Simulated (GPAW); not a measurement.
Here is a GPAW 26.7.0 calculation.

run.py

```python
import numpy as np
from ase.dft.bandgap import bandgap
from ase.io import read, write
from gpaw import GPAW, PW
from gpaw.response.df import DielectricFunction

atoms = read('POSCAR')

calc = GPAW(mode=PW(450),
            xc='PBE',
            kpts={'size': (7, 7, 7), 'gamma': True},
            occupations={'name': 'fermi-dirac', 'width': 0.001},
            nbands=11,
            convergence={'density': 1e-06},
            maxiter=150,
            txt='gpaw.txt')
atoms.calc = calc
energy = atoms.get_potential_energy()
calc.write('gs.gpw')
write('result.traj', atoms)
print(f'Energy: {energy:.6f} eV')
print('Fermi level:', round(calc.get_fermi_level(), 4), 'eV')
print(f'Gap: {bandgap(calc)[0]:.4f} eV, direct: {bandgap(calc, direct=True)[0]:.4f} eV')

for size in [(21, 21, 21)]:
    name = 'x'.join(str(n) for n in size)
    dense = calc.fixed_density(kpts={'size': size, 'gamma': True},
                               nbands=30, convergence={'bands': 24, 'eigenstates': 1e-7},
                               update_fermi_level=True, txt=f'dense-{name}.txt')
    dense.write(f'{name}.gpw', mode='all')
    df = DielectricFunction(f'{name}.gpw', frequencies=np.array([0.0]), hilbert=False, eta=0.001,
                            ecut=80, nbands=24, intraband=False, txt=f'df-{name}.txt')
    for xc in ['RPA']:
        for direction in ['x', 'y', 'z', [0, 1, 1], [1, 0, 1], [1, 1, 0]]:
            e0, e = df.get_macroscopic_dielectric_constant(xc=xc, direction=direction)
            print(f'{name} {xc} {direction}: {e0:.4f} without, {e:.4f} with local fields')
```

POSCAR

```
AlP
1.0
    0.0000000000      2.7613659551      2.7613659551
    2.7613659551      0.0000000000      2.7613659551
    2.7613659551      2.7613659551      0.0000000000
P Al
1 1
Direct
    0.7500000000      0.7500000000      0.7500000000
    0.0000000000      0.0000000000      0.0000000000
```

Potentials or basis: GPAW PAW data sets (gpaw-data 1.2.1), pw.

The run is started by

```console
$ OMP_NUM_THREADS=1 python run.py
```

Q: Estimate the electronic dielectric tensor (diagonal).

A: 7.50.

Q: What does it give for the band gap on the k mesh?

A: 1.76 eV, indirect (least direct gap 3.01 eV).

Electronic dielectric tensor:
```
7.50 0.00 0.00
0.00 7.50 0.00
0.00 0.00 7.50
```

Caveat: the long-wavelength limit can be off by a per cent or two; an odd mesh through Γ misses points on the zone boundary, where band edges often lie.

**The experiment to reproduce.**

A printed reference work, textbook reports, for a bulk crystal of AlP: high-frequency dielectric constant 7.56.

The gap isn't set beside the measured one, since this odd mesh misses points on the zone boundary. Measured high-frequency dielectric constant of AlP: 7.56 (a printed reference work, textbook). This calculation gives 7.50 (-0.8 %).

The GPAW run behind this (2 atoms in its input) took 3.4 min (wall time) on one thread of Intel Xeon at 2.5 GHz (Skylake/Cascade Lake). The host was shared with other jobs, which can slow a run.
